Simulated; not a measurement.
**SiO2 with an O vacancy: Gradients and hyperfine constants around a point defect**

Defect: an O vacancy, cell charge +1, 23 atoms; a supercell of SiO2 (space group Ima2) built from an entry of the Crystallography Open Database (COD; perhaps a calculated or model structure), with all atoms left at the host's positions.

```
Si O
1.0
    -5.10850    3.97895    2.47825
    10.21700   -7.95790    4.95650
     5.10850    3.97895   -2.47825
Si O
8 15
Cartesian
  1.0404 2.8378 2.4782
  6.1489 -1.1412 4.9565
  4.0681 1.1412 0.0000
  9.1766 -2.8378 2.4783
  4.0681 2.8378 2.4783
  9.1766 -1.1412 4.9565
  1.0404 1.1412 0.0000
  6.1489 -2.8378 2.4783
  0.8105 1.5167 3.3941
  5.9190 -2.4623 5.8723
  4.2980 2.4623 0.9158
  9.4065 -1.5167 3.3941
  -0.8105 5.4956 0.9158
  4.2980 1.5167 3.3941
  0.8105 2.4623 0.9158
  5.9190 -1.5167 3.3941
  2.5543 3.3784 2.6843
  7.6628 -0.6006 5.1625
  2.5543 0.6006 0.2060
  7.6628 -3.3784 2.6843
  10.2170 -3.9789 2.9457
  0.0000 0.0000 0.4674
  5.1085 -3.9789 2.9457
```

Atom numbers follow the list; atoms alike are taken as one site, whose name carries the number of the first.

The vacancy sits at fractional position (0.0943, 0.2972, 0.5000).

The numbers come from a DFT calculation (PBE, plane waves and PAW, scalar-relativistic, collinear spin, 420 eV cutoff, Γ-centred 4×2×3 k-points, Fermi–Dirac smearing 0.01 eV, cell charge +1). Start moments as typed (μB): 0.5 0 0.5 0 0 0 0 0 0 0 0 0 0 0 0 0 0 0 0 0 0 0 0 by atom.

V_zz is the principal component of the electric field gradient with the largest magnitude, η = (V_xx − V_yy)/V_zz and C_Q = eQV_zz/h.

Moments used: Q(17O) = -25.58 mb. A dash for C_Q marks nuclei without such a moment.

A_iso = (2μ₀/3) g_e μB g_N μN ρ_s(0)/(2S h), the Fermi-contact part, from the all-electron spin density at the nucleus; none is given for heavy atoms that carry spin.

The last gradient column comes from a run on the pure host: its own cell of 12 atoms at the same lattice, PBE, 6×6×6 k-points, atoms as given. Small differences can come from the two k-meshes. The host run has forces up to 0.4 eV/Å, so its positions are off equilibrium and its gradients hang on them.

(1) List the sites by distance from the defect with their parameters.

Results:

(1) The cell carries 1 unpaired electron (S = 1/2).

```tsv
site	atoms alike	distance (Å)	V_zz (10²¹ V/m²)	η	C_Q (MHz)	V_zz (η) in the pure host	m (μB)	A_iso (MHz)
Si1	1	1.61	4.94	0.12	–	0.71 (0.89)	0.03	-282.3 (29Si)
Si3	1	1.61	4.95	0.14	–	0.71 (0.89)	0.03	-283.4 (29Si)
O9	1	2.63	8.89	0.56	-5.50	8.80 (0.34)	0.05	-9.2 (17O)
O11	1	2.63	8.87	0.52	-5.49	8.80 (0.34)	0.04	-9.9 (17O)
O19	1	2.64	10.66	0.26	-6.60	8.92 (0.27)	0.03	-36.6 (17O)
O17	1	2.64	10.64	0.25	-6.58	8.92 (0.27)	0.03	-35.3 (17O)
O13	1	2.66	10.36	0.23	-6.41	8.80 (0.34)	0.05	-39.0 (17O)
O15	1	2.66	10.27	0.26	-6.35	8.80 (0.34)	0.04	-39.6 (17O)
O16	1	3.39	8.88	0.38	-5.50	8.80 (0.34)	0.00	0.3 (17O)
O14	1	3.39	8.81	0.39	-5.45	8.80 (0.34)	0.00	0.2 (17O)
Si8	1	3.63	-1.01	0.90	–	0.71 (0.89)	0.00	1.8 (29Si)
Si5	1	3.63	1.10	0.82	–	0.71 (0.89)	0.00	-7.4 (29Si)
Si2	1	4.75	-0.82	0.83	–	0.71 (0.89)	0.00	0.7 (29Si)
O12	1	5.20	8.83	0.41	-5.46	8.80 (0.34)	0.00	-0.1 (17O)
```

The nearest sites are listed, then the nearest (where missing) and the farthest of each element: 14 of 23 sites, with |V_zz| up to 9.88 on the others.

Against the pure host, among the host's own atoms, the gradient tensor moves most on Si3 at 1.61 Å, by 5.25 along its most changed direction (V_zz from 0.71 to 4.95, now along another axis); on O12, the farthest listed (5.20 Å), it moves by 0.56. On Si1, Si3, Si8 and Si2 the largest value lies along another axis than in the host, so the two V_zz can't be compared directly.

The defect repeats with the cell of 23 atoms, so it feels its images. O12 lies about as near to a second image as to the first, so V_zz and η there (zeros too) aren't those beside a lone defect. The shape of the repeated cell lowers the symmetry of the defect's site from 2 to 1, so η and the spread among like neighbours partly reflect the cell. A uniform background compensates the cell's charge. With a gap of 0.3 eV on this mesh, small gradients can still move by 0.1 × 10²¹ V/m² or more as the k-mesh gets denser. The neighbours have not yet relaxed around the defect (largest force 1.9 eV/Å), and relaxing can change the values around it severalfold. Where η is near 1 the sign of V_zz means little. Semilocal functionals spread defect spins too far and underestimate core polarisation.

Of two timed runs behind this (inputs of 12 to 23 atoms), the shorter took 32 s of wall time and the longer 96 s, on 1 to 4 threads of Arm Neoverse N1 or Intel Xeon Platinum 8488C (Sapphire Rapids). Launch command of the longer: `dft run input.yaml --threads 1 --pin off --max-ram 3072MiB --backend cpu --events-out ev --progress --plain --runs-dir out`. The machines were shared with other jobs. The program was a development build.
